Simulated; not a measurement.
Calculated coordination and Al-27 quadrupole coupling for Al₆Ru

Cell: a computed structure from the Materials Project (it need not be an observed phase), atoms as given.

```cif
data_Al6Ru
_symmetry_space_group_name_H-M 'Cmcm'
_symmetry_Int_Tables_number 63
_cell_length_a 7.4595
_cell_length_b 6.5203
_cell_length_c 8.9130
_cell_angle_alpha 90.000
_cell_angle_beta 90.000
_cell_angle_gamma 90.000
loop_
_atom_site_label
_atom_site_type_symbol
_atom_site_symmetry_multiplicity
_atom_site_Wyckoff_symbol
_atom_site_fract_x
_atom_site_fract_y
_atom_site_fract_z
Al1 Al 8 e 0.3190 0.0000 0.0000
Al5 Al 8 f 0.5000 0.6428 0.0984
Al9 Al 8 g 0.3191 0.2981 0.2500
Ru Ru 4 c 0.5000 0.9650 0.2500
```

One atom of each set is listed; the run and its k-mesh use a cell of 14 atoms with edges of 4.95, 4.95, 8.91 Å.

All values are calculated (DFT, PBE, plane waves and PAW, scalar-relativistic, 420 eV cutoff, Γ-centred 6×6×4 k-points, Fermi–Dirac smearing 0.05 eV), not measured.

Q(Al-27) = 146.6 mb.

Problem. Order the Al environments from the weakest to the strongest quadrupole coupling.
A. Al5: 1 Ru at 2.50 Å, 10 Al at 2.56–2.95 Å
B. Al9: 2 Ru at 2.56–2.62 Å, 9 Al at 2.70–2.96 Å
C. Al1: 2 Ru at 2.62 Å, 9 Al at 2.70–2.96 Å

Solution. C (8.65 MHz, η = 0.54), A (9.62 MHz, η = 0.52), B (13.6 MHz, η = 0.35).

At Al5 V_zz points along its one bond to Ru (within 1°).

With no gap above 0.1 eV, as in a metal, the gradients can converge slowly in k. Without spin–orbit coupling (the program notes it for Ru) the gradients can shift by some per cent, and by up to a factor of two, as the program warns.

A run of the calculation behind this (14 atoms in its input) took 16 s of wall time on one thread of Intel Xeon 6975P-C (Granite Rapids), with a peak memory of 0.67 GiB. Command: `dft run input.yaml --threads 1 --pin off --max-ram 2560MiB --backend cpu --events-out ev --progress --plain --runs-dir out`. The host was shared with other jobs. The program was a development build.
